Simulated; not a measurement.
**RuSe2, relaxed**

Wanted: the geometry at rest of RuSe2 (a database structure at a slightly changed volume), relaxing cell and atoms, and its electronic structure there.

The COD entry's cell or inner coordinates are ideal or old and differ from later refinements, so a difference from it is no clean test against experiment.

Program: an electronic-structure code. Level of theory: DFT, PBE, no spin polarisation, plane waves, PAW. These are calculated values, not measurements.

## (1) The system as given

Symmetry: Pa-3, No. 205, cubic system. Conventional cell: a = 6.013 Å, b = 6.013 Å, c = 6.013 Å, α = 90.00°, β = 90.00°, γ = 90.00°. Ru (site symmetry -3) has 6 Se at 2.50 Å as nearest neighbours. Se (site symmetry 3) is surrounded by 1 Se at 2.50 Å and 3 Ru at 2.50 Å.

Coordinates:

```xyz
12
Lattice="6.0125 0.0000 0.0000 0.0000 6.0125 0.0000 0.0000 0.0000 6.0125" Properties=species:S:1:pos:R:3 pbc="T T T"
Ru    0.0000    0.0000    0.0000
Ru    3.0063    0.0000    3.0063
Ru    3.0063    3.0063    0.0000
Ru    0.0000    3.0063    3.0063
Se    2.2848    2.2848    2.2848
Se    0.7215    3.7278    5.2910
Se    5.2910    0.7215    3.7278
Se    3.7278    5.2910    0.7215
Se    3.7278    3.7278    3.7278
Se    5.2910    2.2848    0.7215
Se    0.7215    5.2910    2.2848
Se    2.2848    0.7215    5.2910
```

The first density is read from a saved solution for the starting cell.

## (2) The relaxation

File input.yaml:

```yaml
crystal:
  lattice:
    - [6.012529, 0.0, 0.0]
    - [0.0, 6.012529, 0.0]
    - [0.0, 0.0, 6.012529]
  atoms:
    - { symbol: Ru, position: [0.0, 0.0, 0.0] }
    - { symbol: Ru, position: [0.5, 0.0, 0.5] }
    - { symbol: Ru, position: [0.5, 0.5, 0.0] }
    - { symbol: Ru, position: [0.0, 0.5, 0.5] }
    - { symbol: Se, position: [0.38, 0.38, 0.38] }
    - { symbol: Se, position: [0.12, 0.62, 0.88] }
    - { symbol: Se, position: [0.88, 0.12, 0.62] }
    - { symbol: Se, position: [0.62, 0.88, 0.12] }
    - { symbol: Se, position: [0.62, 0.62, 0.62] }
    - { symbol: Se, position: [0.88, 0.38, 0.12] }
    - { symbol: Se, position: [0.12, 0.88, 0.38] }
    - { symbol: Se, position: [0.38, 0.12, 0.88] }
  symmetry: { tolerance: 0.0003 }
kpoints:
  mp_grid: { grid: [4, 4, 4], shift: [0, 0, 0] }
magnetization:
  spin_polarized: false
scf:
  occupations: { method: fermi_dirac }
  lower_state_search: "off"
hamiltonian:
  pseudopotentials: { kind: paw }
  xc: pbe
basis:
  ecutwfc: 420
  fft_grid_basis: typed
relax:
  max_steps: 40
  cell: { p_target: 0.0 }
  f_tol: 0.03
output:
  forces: true
  stress: true
  eigenvalues: true
  bader: true
  populations: true
  elf: true
  write_potential: true
  volumetric_format: npy
  dos:
    e_range: [-12, 8]
    de: 0.05
    projected: { site_lists: { Ru: [Ru], Se: [Se] } }
checkpoint:
  read: saved_state
```

Command:

```console
$ dft run input.yaml --threads 2 --pin off --max-ram 2560MiB --backend cpu --events-out ev --progress --plain --runs-dir out
```

Output, shortened:

```text
Warning: checkpoint.read: basis.xc_grid differs: saved 1, current 2 (points along each axis for each point of the dense box; where the key is left out runs that use forces, runs that use the stress, dielectric runs by a finite field, finite-displacement phonons, runs of [...]
Warning: RAYON_NUM_THREADS=2 ignored (pool sized by the plan → 2); use --threads N
[...]
Pseudopotentials: kind: paw
Pseudopotential: Ru, paw, valence charge 16, recommended cutoff 420 eV (normal), Ru.paw
Pseudopotential: Se, paw, valence charge 16, recommended cutoff 420 eV (normal), Se.paw
Functional definition: PBE
[...]
Crystal: 12 atoms, lattice volume = 217.356 Å³
Basis set: ecut = 420 eV, 4169 PW (Γ), exchange–correlation on 90×90×90 points (8 copies of the dense FFT grid, shifted against one another)
Bands: 116, of which v1, the nominal top of the filled ones, is band 96 counted from 1 (95 counted from 0)
Symmetry: 24 space group operations
Space group: Pa-3 (ITA 205), of the structure as read, at distance tolerance 1.8e-3 Å
k-points: 11 of 64
[...]
SCF iter   1: F=—  HF=-67272.377218 eV  |F-HF|=—  |Δ(HF+E_count)|=         —  Δρ=1.24e-3  dr2=3.93e-3  ethr=1.88e-6  ⟨swp⟩=3.0  Hψ=6781  notcnv=0
[...]
relax step   1: F+E_penalty+E_count = -67272.37752544 eV  Δ(F+E_penalty+E_count) = +0.000e0 eV  max|allowed force component| = 7.963e-2 eV/Å  Δτ_max = 0.0000 Å  P = -0.984 GPa  Ω = 217.356 Å³  (6 SCF iters, dr2 threshold 1.00e-7 eV, accepted)
[...]
relax step   3: F+E_penalty+E_count = -67272.38881466 eV  Δ(F+E_penalty+E_count) = -1.856e-3 eV  max|allowed force component| = 1.045e-3 eV/Å  Δτ_max = 0.0004 Å  P = -0.025 GPa  Ω = 215.782 Å³  energy of the carried Pulay correction = +2.976e-4 eV  (6 SCF iters, dr2 threshold 1.08e-6 eV, accepted)
[...]
relax step   4: F+E_penalty+E_count = -67272.38847121 eV  Δ(F+E_penalty+E_count) = +3.435e-4 eV  max|allowed force component| = 1.048e-3 eV/Å  Δτ_max = 0.0000 Å  P = -0.023 GPa  Ω = 215.782 Å³  stress off target by 2.31e-2 GPa  SCF on the basis re-selected at this cell (its energy is not [...]
```

## (3) The log goes on

The log, continued:

```text
basis re-selected at this cell: Δ(F+E_penalty+E_count) = +3.435e-4 eV, ΔP = +0.002 GPa vs the last step (what re-selecting the basis moved, of the pressure what is left beyond the Pulay correction that the steps carried, after the strain that the cell walked since its last selection, with what the two solves' SCF thresholds leave and, on support functions, any second-order correction that the steps lacked; it is no measure of the basis error at this ecutwfc). This SCF's stress stands 2.31e-2 GPa from its target on what of the cell is left free (relax.cell.stress_tol is 5.00e-2 GPa) and its largest allowed force component is 1.05e-3 eV/Å (relax.f_tol is 3.00e-2 eV/Å): within both
SCF converged after 8 iterations
Free energy (F): -67272.388471 eV
Harris-Foulkes:  -67272.388471 eV  (|F-HF|=1.46e-11)
Internal energy: -67272.369190 eV  (E = F + TS)
E sigma→0 (E₀):  -67272.378830 eV
Entropy (-TS):   -0.019281 eV (-1.607 meV/atom)
Fermi energy:    14.236698 eV
--- Per-component energies (eV) ---
  E_band       = -3145.179789
  E_kinetic    = 3012.522886
  E_local      = -23017.030112  (includes V_loc(G=0)·N_el)
  E_nonlocal   = -3373.651089
  E_hartree    = 10567.759755
  E_xc         = -1596.781621
  E_vxc        = -1744.624943  (∫ρ·V_xc dr)
  E_paw        = -29147.302439  (= ΣΔE_a)
  E_vpaw       = 842.089376  (= ΣTr[D̂ρ^β])
  E_aug_tail   = -0.005420  (compensation charges beyond the density's cutoff)
  E_ewald      = -23717.881149
  E_smearing   = -0.019281  (= −TS)
  E_closure    = 0.000000  (closes the sum)
  Σ components = -67272.388471   (vs F -67272.388471, Δ=0.00e0)
--- Forces (eV/Å), atoms counted from 1 ---
  atom   1  Ru    -0.00000000     0.00000000     0.00000000
  atom   2  Ru     0.00000000     0.00000000     0.00000000
  atom   3  Ru     0.00000000     0.00000000     0.00000000
  atom   4  Ru     0.00000000    -0.00000000    -0.00000000
  atom   5  Se     0.00104788     0.00104788     0.00104788
  atom   6  Se    -0.00104788    -0.00104788     0.00104788
  atom   7  Se     0.00104788    -0.00104788    -0.00104788
  atom   8  Se    -0.00104788     0.00104788    -0.00104788
  atom   9  Se    -0.00104788    -0.00104788    -0.00104788
  atom  10  Se     0.00104788     0.00104788    -0.00104788
  atom  11  Se    -0.00104788     0.00104788     0.00104788
  atom  12  Se     0.00104788    -0.00104788     0.00104788
  max |Σ_I F_I| component: 3.69e-18 eV/Å
--- Stress (GPa, compression-positive) ---
       -0.023116      -0.000000       0.000000
       -0.000000      -0.023116      -0.000000
        0.000000      -0.000000      -0.023116
  P = ⅓ Tr σ = -0.0231 GPa (-0.231 kbar)
--- Band table (eV; the first three rows and the last of 11) ---
  k-point 0: bands = ["-57.9107", "-57.9104", "-57.9104", "-57.9104", "-34.2659", "-34.2659", "-34.2659", "-34.2647", "-34.2237", "-34.2226", "-34.2226", "-34.2226", "-34.2113", "-34.2113", "-34.2113", "-34.2104", "-34.2104", "-34.2097", "-34.2097", "-34.2097", "-34.1979", "-34.1979", "-34.1978", "-34.1978", "-34.1978", "-34.1971", "-34.1971", "-34.1971", "-34.0986", "-34.0986", "-34.0986", "-34.0977", "-34.0977", "-34.0977", "-34.0972", "-34.0972", "-34.0966", "-34.0966", "-34.0966", "-34.0964", "-34.0964", "-34.0963", "-34.0963", "-34.0963", "-28.0395", "-28.0395", "-28.0395", "-28.0334", "-28.0334", "-28.0317", "-28.0317", "-28.0317", "-27.7929", "-27.7897", "-27.7897", "-27.7897", "-1.5505", "-0.0687", "-0.0687", "-0.0687", "1.5742", "1.5742", "1.5742", "2.4626", "7.8752", "7.8752", "7.8752", "9.2238", "9.2238", "9.2238", "9.3172", "9.3172", "9.3172", "10.0016", "10.0016", "10.0434", "10.0434", "10.2261", "10.2261", "10.2261", "10.4979", "12.1744", "12.1744", "12.1744", "12.5442", "12.5442", "12.5442", "13.0008", "13.0008", "13.1771", "13.1771", "13.1771", "13.5009", "13.5009", "13.5009", "13.5042", "14.1079", "15.5996", "15.5996", "15.5996", "16.1334", "16.1334", "16.1334", "18.0769", "18.0769", "18.0769", "18.5680", "18.5680", "20.3245", "20.8177", "20.8177", "20.8177", "22.1815", "22.1815", "22.1815", "22.8133"]
  k-point 1: bands = ["-57.9106", "-57.9104", "-57.9104", "-57.9104", "-34.2661", "-34.2661", "-34.2659", "-34.2651", "-34.2234", "-34.2226", "-34.2224", "-34.2224", "-34.2112", "-34.2111", "-34.2111", "-34.2105", "-34.2102", "-34.2099", "-34.2098", "-34.2098", "-34.1979", "-34.1978", "-34.1978", "-34.1978", "-34.1977", "-34.1973", "-34.1972", "-34.1971", "-34.0988", "-34.0984", "-34.0983", "-34.0983", "-34.0976", "-34.0976", "-34.0973", "-34.0970", "-34.0970", "-34.0969", "-34.0966", "-34.0966", "-34.0962", "-34.0961", "-34.0961", "-34.0961", "-28.0387", "-28.0387", "-28.0387", "-28.0343", "-28.0332", "-28.0325", "-28.0325", "-28.0320", "-27.7924", "-27.7902", "-27.7897", "-27.7897", "-1.3644", "-0.3171", "-0.0124", "-0.0047", "1.5530", "1.5717", "1.6072", "2.2229", "7.8731", "7.9413", "8.0752", "8.6171", "8.8543", "9.1183", "9.2287", "9.3831", "9.5910", "9.8018", "9.8422", "9.9297", "10.2293", "10.4075", "10.6220", "10.9542", "11.1043", "11.4818", "11.4894", "12.2828", "12.6082", "12.8058", "12.9246", "13.0712", "13.1078", "13.1540", "13.1760", "13.2172", "13.3856", "13.5478", "13.6408", "13.7314", "14.7349", "15.4033", "15.6697", "15.7714", "15.8619", "16.0852", "16.4019", "17.3390", "17.7451", "17.8320", "17.9013", "18.3407", "20.4806", "20.6791", "20.8992", "21.0396", "21.2526", "21.7867", "22.0809", "22.4524"]
  k-point 2: bands = ["-57.9105", "-57.9105", "-57.9104", "-57.9104", "-34.2662", "-34.2662", "-34.2656", "-34.2656", "-34.2228", "-34.2228", "-34.2223", "-34.2223", "-34.2108", "-34.2108", "-34.2108", "-34.2108", "-34.2101", "-34.2101", "-34.2099", "-34.2099", "-34.1979", "-34.1979", "-34.1978", "-34.1978", "-34.1976", "-34.1976", "-34.1973", "-34.1973", "-34.0988", "-34.0988", "-34.0979", "-34.0979", "-34.0976", "-34.0976", "-34.0975", "-34.0975", "-34.0971", "-34.0971", "-34.0968", "-34.0968", "-34.0960", "-34.0960", "-34.0959", "-34.0959", "-28.0376", "-28.0376", "-28.0365", "-28.0365", "-28.0337", "-28.0337", "-28.0326", "-28.0326", "-27.7913", "-27.7913", "-27.7898", "-27.7898", "-0.8743", "-0.8743", "0.0561", "0.0561", "1.5570", "1.5570", "1.8105", "1.8105", "7.8320", "7.8320", "8.2919", "8.2919", "8.7138", "8.7138", "9.5744", "9.5744", "9.6650", "9.6650", "10.3000", "10.3000", "10.4086", "10.4086", "10.7235", "10.7235", "11.1435", "11.1435", "11.7901", "11.7901", "12.5720", "12.5720", "13.1049", "13.1049", "13.1359", "13.1359", "13.3514", "13.3514", "13.6499", "13.6499", "13.8242", "13.8242", "15.4915", "15.4915", "15.5898", "15.5898", "16.5183", "16.5183", "16.5412", "16.5412", "16.9406", "16.9406", "17.9282", "17.9282", "19.9773", "19.9773", "20.7019", "20.7019", "21.6714", "21.6714", "22.2780", "22.2780"]
  k-point 10: bands = ["-57.9104", "-57.9104", "-57.9104", "-57.9104", "-34.2665", "-34.2665", "-34.2665", "-34.2665", "-34.2220", "-34.2220", "-34.2220", "-34.2220", "-34.2110", "-34.2110", "-34.2110", "-34.2110", "-34.2094", "-34.2094", "-34.2094", "-34.2094", "-34.1980", "-34.1980", "-34.1980", "-34.1980", "-34.1977", "-34.1977", "-34.1977", "-34.1977", "-34.0990", "-34.0990", "-34.0990", "-34.0990", "-34.0982", "-34.0982", "-34.0982", "-34.0982", "-34.0961", "-34.0961", "-34.0961", "-34.0961", "-34.0955", "-34.0955", "-34.0955", "-34.0955", "-28.0390", "-28.0390", "-28.0390", "-28.0390", "-28.0313", "-28.0313", "-28.0313", "-28.0313", "-27.7905", "-27.7905", "-27.7905", "-27.7905", "-0.1416", "-0.1416", "-0.1416", "-0.1416", "1.2067", "1.2067", "1.2067", "1.2067", "8.0078", "8.0078", "8.0078", "8.0078", "9.3856", "9.3856", "9.3856", "9.3856", "9.5577", "9.5577", "9.5577", "9.5577", "12.0344", "12.0344", "12.0344", "12.0344", "12.2131", "12.2131", "12.2131", "12.2131", "12.3676", "12.3676", "12.3676", "12.3676", "12.4843", "12.4843", "12.4843", "12.4843", "13.1601", "13.1601", "13.1601", "13.1601", "15.3498", "15.3498", "15.3498", "15.3498", "17.0161", "17.0161", "17.0161", "17.0161", "17.3218", "17.3218", "17.3218", "17.3218", "20.7573", "20.7573", "20.7573", "20.7573", "21.9205", "21.9205", "21.9205", "21.9205"]
--- Relaxed structure (3 steps of the walk, 3 accepted, 1 SCFs on fresh bases) ---
  F+E_penalty+E_count = -67272.38847121 eV   max|allowed force component| = 1.048e-3 eV/Å   (the final SCF, on the basis selected at the relaxed cell)
  cell:  # Å, volume = 215.7817 Å³
    - [5.997978433739584, -6.419766481290786e-35, 1.925929944387236e-34]
    - [-9.62964972193618e-35, 5.997978433739584, 0.0]
    - [1.2839532962581572e-34, 0.0, 5.997978433739584]
  atoms:
    - { symbol: Ru, position: [7.288087559265401e-20, -7.175385174328313e-20, -3.5689088563413066e-20] }
    - { symbol: Ru, position: [0.49999999999999994, -7.175385174328314e-20, 0.49999999999999994] }
    - { symbol: Ru, position: [0.49999999999999994, 0.49999999999999994, -3.568908856341307e-20] }
    - { symbol: Ru, position: [7.288087559265404e-20, 0.49999999999999994, 0.49999999999999994] }
    - { symbol: Se, position: [0.37893807152660225, 0.37893807152660225, 0.37893807152660225] }
    - { symbol: Se, position: [0.12106192847339768, 0.6210619284733976, 0.8789380715266021] }
    - { symbol: Se, position: [0.8789380715266021, 0.12106192847339768, 0.6210619284733976] }
    - { symbol: Se, position: [0.6210619284733976, 0.8789380715266021, 0.12106192847339768] }
    - { symbol: Se, position: [0.6210619284733976, 0.6210619284733976, 0.6210619284733976] }
    - { symbol: Se, position: [0.8789380715266021, 0.37893807152660225, 0.12106192847339768] }
    - { symbol: Se, position: [0.12106192847339768, 0.8789380715266021, 0.37893807152660225] }
    - { symbol: Se, position: [0.37893807152660225, 0.12106192847339768, 0.8789380715266021] }
--- Löwdin populations: 12 sites ---
  site symbol       q [e]
     0     Ru     15.9484
     1     Ru     15.9484
     2     Ru     15.9484
     3     Ru     15.9484
     4     Se     15.9289
     5     Se     15.9289
     6     Se     15.9289
     7     Se     15.9289
     8     Se     15.9289
     9     Se     15.9289
    10     Se     15.9289
    11     Se     15.9289
  spilling = 0.004040 (of n_electrons = 192.000000)
--- Bader charges: 12 sites ---
  site symbol  charge [e]  shift [e]
     0     Ru      0.3398     0.0029
     1     Ru      0.3398     0.0029
     2     Ru      0.3397     0.0029
     3     Ru      0.3398     0.0029
     4     Se     -0.1699     0.0014
     5     Se     -0.1699     0.0014
     6     Se     -0.1699     0.0014
     7     Se     -0.1699     0.0014
     8     Se     -0.1699     0.0014
     9     Se     -0.1699     0.0014
    10     Se     -0.1699     0.0014
    11     Se     -0.1699     0.0014
  estimated error of the sums over rays = 7.7e-4 e
```

It took 2.8 min on 2 threads of Arm Neoverse N1, shared host; peak memory 0.72 GiB.

Step by step:

| step | energy from step 1 (eV/cell) | largest force component (eV/Å) | pressure (GPa) | volume (Å³) |
| --- | --- | --- | --- | --- |
| 1 | 0.0000 | 0.0796 | -0.98 | 217.36 |
| 2 | -0.0094 | 0.0031 | 0.66 | 214.74 |
| 3 | -0.0113 | 0.0010 | -0.02 | 215.78 |
| 4 | -0.0109 | 0.0010 | -0.02 | 215.78 |

Step 1 is the start. Step 4 repeats the geometry before on a plane-wave basis chosen anew for that cell, so the energy can jump there without any move; the table keeps such jumps.

| input's cell | before | after | change |
| --- | --- | --- | --- |
| a (Å) | 6.013 | 5.998 | -0.2 % |
| b (Å) | 6.013 | 5.998 | -0.2 % |
| c (Å) | 6.013 | 5.998 | -0.2 % |
| volume (Å³/atom) | 18.11 | 17.98 | -0.7 % |

The largest move, 0.01 Å, apart from the change of the cell, is shared by several atoms, Se10 among them.

## (4) States by energy

States per cell by energy window, from dos.tsv and pdos.tsv (tetrahedra; eV from the Fermi level):

| from | to | total | Ru d | Se p |
| --- | --- | --- | --- | --- |
| -7.0 | -6.0 | 5.70 | 0.88 | 4.43 |
| -6.0 | -5.0 | 7.85 | 1.62 | 5.60 |
| -5.0 | -4.0 | 8.59 | 2.89 | 5.36 |
| -4.0 | -3.0 | 9.64 | 2.79 | 6.34 |
| -3.0 | -2.0 | 7.84 | 2.08 | 5.34 |
| -2.0 | -1.0 | 13.94 | 10.73 | 2.73 |
| -1.0 | 0.0 | 10.45 | 7.94 | 2.14 |
| 0.0 | 1.0 | 0.68 | 0.23 | 0.38 |
| 1.0 | 2.0 | 8.47 | 3.65 | 3.81 |
| 2.0 | 3.0 | 9.02 | 3.33 | 4.99 |
| 3.0 | 4.0 | 5.74 | 2.22 | 3.17 |
| 4.0 | 5.0 | 0.09 | 0.04 | 0.05 |

## (5) Atomic charges

By element, from the tables in the log (a charge is positive for electrons lost): Löwdin charges also hold the electrons that the projection spills.

| element | atoms | Bader charge (e) | Bader volume (Å³) | Löwdin charge (e) |
| --- | --- | --- | --- | --- |
| Ru | 4 | +0.34 | 15.8 | +0.05 |
| Se | 8 | -0.17 | 19.1 | +0.07 |

The Löwdin projection spills 0.4 % of the electrons and depends on the orbitals chosen; where it disagrees with Bader's partition, neither is an observable.

## (6) Fields in real space

Maps in the plane spanned by b and c at height 0.500 along a (axes of the input's cell), one cell: b runs left to right (18 points from zero), c bottom to top (18 points), 90° apart. Inside the augmentation spheres the fields are the smooth ones.

Valence density. Ten steps from '0' (0.08 e/Å³) to '9' (10.10 e/Å³), finer at the low end (step k begins (100^(k/10) - 1)/99 of the way up):
```
344433369997321122
345543347764210012
345432223433210001
234321112233210001
233210001234321112
433210001345432223
764210012345543347
997321122344433369
997422333333322479
996333444322112379
774334554321001246
432223454310001233
221112343210001233
210001233221112343
310001233432223454
321001246774334554
322112379996333444
333322479997422333
```

ELF. Ten even steps from '0' (0.05) to '9' (0.78):
```
899996158688324456
899997237764211015
899997323212320004
899975222467741014
467741014899975222
212320004899997323
754211015899997237
688324456899996158
167248888888884276
685169999865442388
773279999851011245
232379999840002321
422257999841014776
841014776422257999
840002321232379999
851011246773279999
865442388685169999
888884276167248888
```

Atoms within 0.2 Å of the plane, in fractions of b and c: Ru at (1.00, 0.50), Ru at (0.50, 1.00).

Along short contacts, where the density is least:

| contact | length (Å) | minimum at (fraction) | density (e/Å³) | ELF |
| --- | --- | --- | --- | --- |
| Se5–Se9 | 2.515 | 0.50 | 0.527 | 0.69 |

```
fraction  Se5–Se9
     0.2     5.81
     0.3     1.24
     0.4    0.647
     0.5    0.527
     0.6    0.647
     0.7     1.24
     0.8     5.81
```

(Smooth valence density in e/Å³ at fractions of each contact.)

## (7) Summary of results

| quantity | value |
| --- | --- |
| moves | 2 |
| energy gained | 0.9 meV/atom |
| largest move | 0.01 Å (Se) |
| space group (0.01 Å), before / after | Pa-3 / Pa-3 |
| cell | a = 5.998 Å, b = 5.998 Å, c = 5.998 Å, α = 90.00°, β = 90.00°, γ = 90.00° |
| volume | 17.98 Å³/atom (-0.7 %) |
| pressure at the end | -0.02 GPa |
| formation energy (elements from separate runs) | -0.41 eV/atom |
| gap by band count | 0.28 eV, narrow against the smearing |
| Bader charges | Ru +0.34, Se -0.17 e |

In words: The volume shrank by 0.7 %, and the largest move of an atom is 0.01 Å apart from the change of the cell. The run held to 24 symmetry operations, so a lower structure without them is not ruled out. Counting bands on this mesh leaves a gap of 0.28 eV, but the smearing partly bridges it; a finer mesh and a narrower smearing would have to settle it. By Bader's partition Ru gives up most (+0.34 e) and Se takes most (-0.17 e). Set against separate runs on the elements (Ru hcp, Se trigonal (grey) selenium), it forms at -0.41 eV per atom, so it is bound against them, though other compounds may compete.

Limits of this run: the gap is not wide against the smearing.
